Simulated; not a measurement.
# CuMoO$_{4}$, a database entry at a rescaled volume

```xyz
12
Lattice="4.7534 0.0000 0.0000 -0.2178 4.8845 0.0000 -0.9222 0.0651 5.8115" Properties=species:S:1:pos:R:3 pbc="T T T"
O     3.2681    2.8273    2.1985
O     0.3454    2.1222    3.6130
Mo   -0.1844    1.2740    1.8880
Mo    3.7979    3.6756    3.9235
O     0.4652    4.6813    2.3566
O     3.1483    0.2683    3.4549
Cu    1.4955    1.2470    4.9073
Cu    2.1179    3.7026    0.9042
O     0.9581    2.1011    0.8514
O     2.6554    2.8485    4.9601
O     3.3591    0.5007    0.7044
O     0.2544    4.4488    5.1071
```

The numbers come from plane-wave PAW DFT: r2SCAN, no spin polarisation, 500 eV, 4×4×3 Γ-centred k points, fermi-dirac occupations (width 0.0178 eV). Nothing was relaxed.

Formation energy: -1.60 eV an atom against the elements' usual phases (free molecules for gases, crystals otherwise, with no correction for O₂ or N₂), so it is bound against them; other compounds may still compete. Relaxing would lower it.
Forces: The largest is on O9 (and as large on other atoms): 0.49 eV/Å, components (0.29, 0.33, -0.22). It makes 165° with the line to a nearest neighbour, Mo3 at 1.75 Å, pointing away from it.
Electronic structure: It is a metal, with about 5.1 states/eV a cell as the mean within 0.25 eV of the Fermi level, mostly Cu d (53 %) and O p (35 %).
Stress: The pressure is -2.4 GPa (compression positive), so with the atoms held at these fractions the cell would first shrink. The principal stresses -3.8, -3.3, -0.2 GPa differ, so its shape would change too.
Contacts: Mo–O at 1.75 Å: least valence density 1.57 e/Å³ and ELF 0.35 there. O–Cu at 1.94 Å: least valence density 0.64 e/Å³ and ELF 0.21 there. These are pseudo-fields; inside the PAW spheres they differ from the all-electron ones.

Origin: a database entry at a rescaled volume. Caveats: many states at the Fermi level without spin polarisation, so a magnetic state may lie lower; correlation that this level lacks may open a gap in such a compound; the k mesh is coarse if the cell is a metal.

Run time: the run behind this (12 atoms in its input) took 2.4 min of wall time on one thread (processor not recorded). The program was a development build.
